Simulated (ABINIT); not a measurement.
# PrHg (Pm-3m) in ABINIT: further runs, part 4 of 4

ABINIT 10.8.3 (patched build). Earlier steps stand in the parts before.

## Step 6: Phonons, LDA+U, collinear spin, ferromagnetic start (cell relaxed at zero pressure by an earlier run)

Contents of run.abi:

```
# Datasets
ndtset 2

# Pseudopotentials
pp_dirpath "./"
pseudos "Hg.LDA_PW-JTH.xml, Pr.LDA_PW-JTH.xml"

# Structure
acell 3*1.0 Angstrom
rprim
     3.7167408300     0.0000000000     0.0000000000
     0.0000000000     3.7167408300     0.0000000000
     0.0000000000     0.0000000000     3.7167408300
ntypat 2
znucl 80 59
natom 2
typat 1 2
chkprim 0
chksymtnons 0
tolsym 1.0e-6
xred
            0.0            0.0            0.0
            1/2            1/2            1/2

# Plane-wave basis
ecut 20.0
pawecutdg 40.0
ecutsm 0.5

# k points
ngkpt 8 8 8
nshiftk 1
shiftk 0.0 0.0 0.0

# Exchange and correlation
ixc 7

# Bands and occupations
nband 24
occopt 4
tsmear 0.2 eV

# Spin
nsppol 2
spinat
     0.0000000000     0.0000000000     0.0000000000
     0.0000000000     0.0000000000     2.0000000000

# DFT+U
usepawu 4
lpawu -1 3
upawu 0.0 8.0 eV
jpawu 0.0 0.7 eV
dmatpuopt 3

# SCF cycle
nstep 80

# Output
prteig 0
prtebands 0
prtwf 0
prtden 0
prtpot 0

# Dataset 1: ground state
kptopt1 1
tolvrs1 1.0e-11
prtwf1 1
tolwfr1 1.0e-14
nbdbuf1 4
nline1 6

# Dataset 2: response at q = 0 to atomic displacements
rfphon2 1
rfatpol2 1 2
rfdir2 1 1 1
getwfk2 1
kptopt2 2
nqpt2 1
qpt2 0.0 0.0 0.0
tolvrs2 1.0e-11
```

Contents of mrgddb.in:

```
merged_DDB
PrHg
2
runo_DS1_DDB
runo_DS2_DDB
```

Contents of anaddb.abi:

```
ddb_filepath "merged_DDB"
output_file "anaddb.abo"
outdata_prefix "ana"
asr 1
chneut 0
dipdip 0
dieflag 0
enunit 0
eivec 1
nph1l 1
qph1l 0.0 0.0 0.0 1.0
```

Potentials or basis: JTH PAW LDA v2.0.

Run with:

```console
abinit run.abi > log 2>&1
mrgddb < mrgddb.in > mrgddb.log 2>&1
anaddb anaddb.abi > anaddb.log 2>&1
```

run.abo:

```text
.Version 10.8.3 of ABINIT
 DATASET    1 : space group Pm -3 m (#221); Bravais cP (primitive cubic)
================================================================================
 Values of the parameters that define the memory need for DATASET  1.
     intxc =       0    ionmov =       0      iscf =      17    lmnmax =      32
     lnmax =       8     mgfft =      30  mpssoang =       4    mqgrid =    3001
     natom =       2  nloc_mem =       2    nspden =       2   nspinor =       1
    nsppol =       2      nsym =      48    n1xccc =       1    ntypat =       2
    occopt =       4   xclevel =       1
       mpw =        1498          nfft =       27000          nkpt =          35
 PAW method is used; the additional fine FFT grid is defined by:
   mgfftf=        40    nfftf =     64000
================================================================================
================================================================================

 DATASET    2 : space group Pm -3 m (#221); Bravais cP (primitive cubic)
================================================================================
 Values of the parameters that define the memory need for DATASET  2 (RF).
     intxc =       0      iscf =       7    lmnmax =      32     lnmax =       8
     mgfft =      30  mpssoang =       4    mqgrid =    3001     natom =       2
  nloc_mem =       2    nspden =       2   nspinor =       1    nsppol =       2
      nsym =      48    n1xccc =       1    ntypat =       2    occopt =       4
   xclevel =       1
      nfft =       27000          nkpt =         260
================================================================================
================================================================================

--------------------------------------------------------------------------------
------------- Echo of variables that govern the present computation ------------
--------------------------------------------------------------------------------
 -outvars: echo values of preprocessed input variables --------
            acell      1.8897261259E+00  1.8897261259E+00  1.8897261259E+00 Bohr
              amu      2.00590000E+02  1.40907650E+02
          chkprim           0
      chksymtnons           0
        dmatpuopt           3
             ecut      2.00000000E+01 Hartree
           ecutsm      5.00000000E-01 Hartree
           getwfk1          0
           getwfk2          1
             iscf1         17
             iscf2          7
                       outvar_i_n : Printing only first  50 k-points.
              ixc           7
           jdtset        1    2
            jpawu      0.00000000E+00  2.57245255E-02 Hartree
                       outvar_i_n : Printing only first  50 k-points.
           kptopt1          1
           kptopt2          2
         kptrlatt        8    0    0      0    8    0      0    0    8
          kptrlen      5.61889780E+01
            lpawu          -1       3
            natom           2
            nband1         24
            nband2         24
           nbdbuf1          4
           nbdbuf2          2
           ndtset           2
            ngfft          30      30      30
          ngfftdg          40      40      40
             nkpt1         35
             nkpt2        260
            nline1          6
            nline2          4
             nqpt1          0
             nqpt2          1
[... 694 lines left out ...]

--- !BeginCycle
iteration_state: {dtset: 2, }
solver: {iscf: 7, nstep: 80, nline: 4, wfoptalg: 10, }
tolerances: {tolvrs: 1.00E-11, }
...

     iter   2DEtotal(Ha)        deltaE(Ha) residm    vres2    difmagsph maxmagsph
-ETOT  1   1359.3207756134      5.695E+02 2.430E+01 8.277E+06 1.030E-04 1.030E-04
 ETOT  2   9.6050098885248     -1.350E+03 1.266E+01 5.629E+04 1.020E-03 1.123E-03
 ETOT  3   2.4667468560704     -7.138E+00 1.463E+00 7.180E+03 6.689E-03 5.566E-03
 ETOT  4   1.7069176259031     -7.598E-01 2.100E-01 7.843E+01 6.616E-02 6.060E-02
 ETOT  5   1.6899326018970     -1.699E-02 3.154E-02 2.302E+02 4.106E-01 3.500E-01
 ETOT  6   1.3965348012908     -2.934E-01 3.747E-03 9.149E+01 5.496E-01 1.995E-01
 ETOT  7  -6.9663164276062     -8.363E+00 4.535E-03 4.218E+02 1.682E-01 3.131E-02
 ETOT  8   1.6630417267786      8.629E+00 1.119E-03 4.900E-01 3.870E-02 7.384E-03
 ETOT  9   1.6010121838051     -6.203E-02 8.806E-04 3.434E+00 6.266E-03 1.118E-03
 ETOT 10   1.6661698561234      6.516E-02 1.042E-04 2.336E-02 1.805E-03 2.923E-03
 ETOT 11   1.6648226092653     -1.347E-03 2.286E-04 6.890E-02 3.092E-03 1.682E-04
[... 9 lines left out ...]
 ETOT 21   1.6663475242354      2.902E-09 1.989E-06 6.575E-10 1.305E-06 1.969E-06
 ETOT 22   1.6663475237056     -5.299E-10 3.418E-07 2.670E-09 5.049E-07 1.973E-06
 ETOT 23   1.6663475244009      6.954E-10 7.720E-07 5.297E-10 7.194E-08 1.973E-06
 ETOT 24   1.6663475244359      3.490E-11 1.323E-07 4.691E-10 2.018E-09 1.974E-06
 ETOT 25   1.6663475245980      1.622E-10 2.996E-07 1.325E-10 4.372E-08 1.973E-06
 ETOT 26   1.6663475246676      6.946E-11 5.123E-08 1.114E-10 2.621E-08 1.973E-06
 ETOT 27   1.6663475248947      2.273E-10 1.163E-07 1.086E-11 1.381E-08 1.973E-06
 ETOT 28   1.6663475249232      2.842E-11 1.984E-08 3.452E-11 1.531E-08 1.973E-06
 ETOT 29   1.6663475249618      3.865E-11 4.514E-08 1.617E-11 1.181E-08 1.973E-06
 ETOT 30   1.6663475248334     -1.285E-10 7.686E-09 2.409E-12 3.034E-08 1.973E-06

 At SCF step   30       vres2   =  2.41E-12 < tolvrs=  1.00E-11 =>converged.
 Integrated electronic and magnetization densities in atomic spheres:
 ------------------------------------------------------------------------------------------------------------
 Radius=ratsph(iatom), smearing ratsm=  0.0000. Diff(up-dn)=approximate z local magnetic moment.
    Atom    Radius    up_density   dn_density  Total(up+dn)  Diff(up-dn)
    1 Hg   2.40020    -0.000001     0.000001     -0.000001    -0.000002
    2 Pr   2.51742    -0.000001     0.000000     -0.000001    -0.000001
 ------------------------------------------------------------------------------------------------------------
  Sum:                -0.000002     0.000001     -0.000001    -0.000003
 Total magnetization (from the atomic spheres):               -0.000003
 Total magnetization (exact up - dn):                         -0.000003

================================================================================

 ----iterations are completed or convergence reached----

 Mean square residual over all n,k,spin=   24.967E-13; max=  76.862E-10

 2DEtotal=    0.1666347525E+01 Ha. Also 2DEtotal=    0.453436261183E+02 eV
    (2DErelax=   -7.8813236975E+02 Ha. 2DEnonrelax=    7.8979871728E+02 Ha)
    (  non-var. 2DEtotal :    1.6487612591E+00 Ha)

================================================================================

 ---- first-order wavefunction calculations are completed ----

 ==> Compute Derivative Database <==

  Dynamical matrix, in cartesian coordinates,
   if specified in the inputs, asr has been imposed
     j1       j2             matrix element
  dir pert dir pert     real part    imaginary part

   1    1   1    1         0.0326696024         0.0000000000
   1    1   1    2        -0.0326696024         0.0000000000

   2    1   2    1         0.0326696024         0.0000000000
   2    1   2    2        -0.0326696024         0.0000000000
[... 10 lines left out ...]
   3    2   3    1        -0.0323427727         0.0000000000
   3    2   3    2         0.0323427727         0.0000000000

  Phonon wavevector (reduced coordinates) :  0.00000  0.00000  0.00000
 Phonon energies in Hartree :
  -1.149274E-06 -1.149273E-06 -1.149271E-06  4.639652E-04  4.639652E-04
   4.639652E-04
 Phonon frequencies in cm-1    :
  -2.522364E-01 -2.522363E-01 -2.522357E-01  1.018286E+02  1.018286E+02
   1.018286E+02

== END DATASET(S) ==============================================================
================================================================================

 -outvars: echo values of variables after computation  --------
            acell      1.8897261259E+00  1.8897261259E+00  1.8897261259E+00 Bohr
           etotal1    -9.0367049830E+01
           etotal2     1.6663475248E+00
            fcart1    -0.0000000000E+00 -0.0000000000E+00 -0.0000000000E+00
                      -0.0000000000E+00 -0.0000000000E+00 -0.0000000000E+00
            fcart2     0.0000000000E+00  0.0000000000E+00  0.0000000000E+00
                       0.0000000000E+00  0.0000000000E+00  0.0000000000E+00
            rprim      3.7167408300E+00  0.0000000000E+00  0.0000000000E+00
                       0.0000000000E+00  3.7167408300E+00  0.0000000000E+00
                       0.0000000000E+00  0.0000000000E+00  3.7167408300E+00
           strten1    -1.4853971838E-04 -1.4853971838E-04 -1.4853971838E-04
                       0.0000000000E+00  0.0000000000E+00  0.0000000000E+00
           strten2     0.0000000000E+00  0.0000000000E+00  0.0000000000E+00
                       0.0000000000E+00  0.0000000000E+00  0.0000000000E+00
           xangst      0.0000000000E+00  0.0000000000E+00  0.0000000000E+00
                       1.8583704150E+00  1.8583704150E+00  1.8583704150E+00
             xred      0.0000000000E+00  0.0000000000E+00  0.0000000000E+00
                       5.0000000000E-01  5.0000000000E-01  5.0000000000E-01
 Calculation completed.
```

Wall time 17 min (1 thread of Intel Xeon 6975P-C (Granite Rapids), shared host); peak memory 0.92 GiB.

What came out:

| Property | Result |
| --- | --- |
| Free energy | -2459.0127 eV |
| Pressure | 4.4 GPa |
| Band gap on the k mesh | none (metal or under the smearing width) |
| Net moment | 2.57 μB per cell |
| Site moments | Hg -0.00; Pr +2.43 μB |
| Highest phonon frequency at Γ | 102 cm⁻¹ |

Phonon frequencies in cm⁻¹ (negative: imaginary):
```tsv
q point	frequencies
(0.000, 0.000, 0.000)	0 0 0 102 102 102
```

Caveat: the cell is more than 3 GPa from zero pressure, which shifts response properties; the magnetic or orbital state may not be the lowest. The state reached can hang on the start; a lower one may exist.

## Step 7: Summary

| task | level | potentials or basis | U | cell | k mesh | cutoff (eV) | smearing | double counting (usepawu) | cell freedom (optcell) | optimiser (ionmov) | cutoff smearing ecutsm (Ha) | force stop (Ha/bohr) | other keys | gap on the mesh (eV) | pressure (GPa) | moment (μB) | relaxed volume (Å³/atom) |
| --- | --- | --- | --- | --- | --- | --- | --- | --- | --- | --- | --- | --- | --- | --- | --- | --- | --- |
| relaxation of cell and atoms | PBEsol+U | unnamed-code PAW PBE default generated set, frozen core | Pr f U = 7 eV, J = 0.7 eV | relaxed | 5 × 5 × 5 | 419 | fermi-dirac 0.05 eV | 2 | 2 | 2 | 0.5 | 2e-05 | - | none | 0.0 | 2.89 | 28.00 |
| single point | PBEsol+U | unnamed-code PAW PBE default generated set, frozen core | Pr f U = 7 eV, J = 0.7 eV | cell relaxed | 5 × 5 × 5 | 419 | fermi-dirac 0.05 eV | 2 | - | - | - | - | - | none | 4.0 | 2.92 | - |
| relaxation of cell and atoms | LDA+U | JTH PAW LDA v2.0 | Pr f U = 8 eV, J = 0.7 eV | relaxed | 5 × 5 × 5 | 544 | fermi-dirac 0.05 eV | 4 | 2 | 2 | 0.5 | 2e-05 | - | none | 0.0 | 1.94 | 25.67 |
| single point | LDA+U | JTH PAW LDA v2.0 | Pr f U = 8 eV, J = 0.7 eV | cell relaxed | 5 × 5 × 5 | 544 | fermi-dirac 0.05 eV | 4 | - | - | - | - | - | none | 6.1 | 2.56 | - |
| phonons | LDA+U | JTH PAW LDA v2.0 | Pr f U = 8 eV, J = 0.7 eV | cell relaxed at zero pressure by an earlier run | 8 × 8 × 8 | 544 | cold (ABINIT) 0.2 eV | 4 | - | - | 0.5 | - | several, not listed | none | 4.4 | 2.57 | - |

Alike in all rows: spin collinear, ferromagnetic start.

Caveats: the magnetic or orbital state may not be the lowest; Libxc's GGAs can fail where the two spin gradients oppose each other (some runs); the PAW data sets were made with another functional, which shifts forces and pressure a little (some runs); the cell is more than 3 GPa from zero pressure, which shifts response properties (some runs).

Absolute energies hang on the potentials; compare differences alone.
